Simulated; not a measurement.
Here is a calculation.

Contents of input.yaml:

```yaml
crystal:
  lattice:
    - [2.798781865, 0.0, 0.0]
    - [-1.3993909325, 2.4238161948, 0.0]
    - [0.0, 0.0, 4.618273]
  atoms:
    - { symbol: Ni, position: [0.0, 0.0, 0.5], spin: 1.0 }
    - { symbol: O, position: [0.3333333333, 0.6666666667, 0.293961] }
    - { symbol: O, position: [0.6666666667, 0.3333333333, 0.706039] }
hamiltonian:
  xc: pbesol
  pseudopotentials: { kind: paw }
magnetization:
  spin_polarized: true
kpoints:
  mp_grid: { grid: [11, 11, 6] }
scf:
  occupations: { method: fermi_dirac, width: 0.05 }
output:
  forces: true
  stress: true
  eigenvalues: true
relax:
  f_tol: 0.01
  max_steps: 40
  cell: { stress_tol: 0.05, p_target: 10.0 }
```

Potentials or basis: built-in PAW.

Launch:

```sh
$ dft run input.yaml --threads 2 --pin off --max-ram 5632MiB --backend cpu --events-out ev --progress --plain --runs-dir out
```

(1) Predict the relaxed volume.

(2) Predict the relaxed cell.

## Answers

(1) 8.62 Å³/atom.

(2) a = 2.760 Å, b = 2.760 Å, c = 3.921 Å, α = 90.00°, β = 90.00°, γ = 120.00°.

Caveat: the volume moved by over 15 %; odd divisions of the mesh miss points on the zone boundary, where band edges often lie, so the gap on the mesh can be too wide; the pressure holds a Pulay correction of +1.2 GPa for the finite cutoff; the PAW data sets come from PBE, with cores solved anew for the run's functional, which leaves a small shift of forces and pressure; the starting moments weren't kept.

Cost: the PBEsol cell relaxation behind this (3 atoms in its input) needed 32 s on 2 threads of AMD EPYC 7R43 (Zen 3), with a peak memory of 0.44 GiB. The host was shared, and the program was a development build.
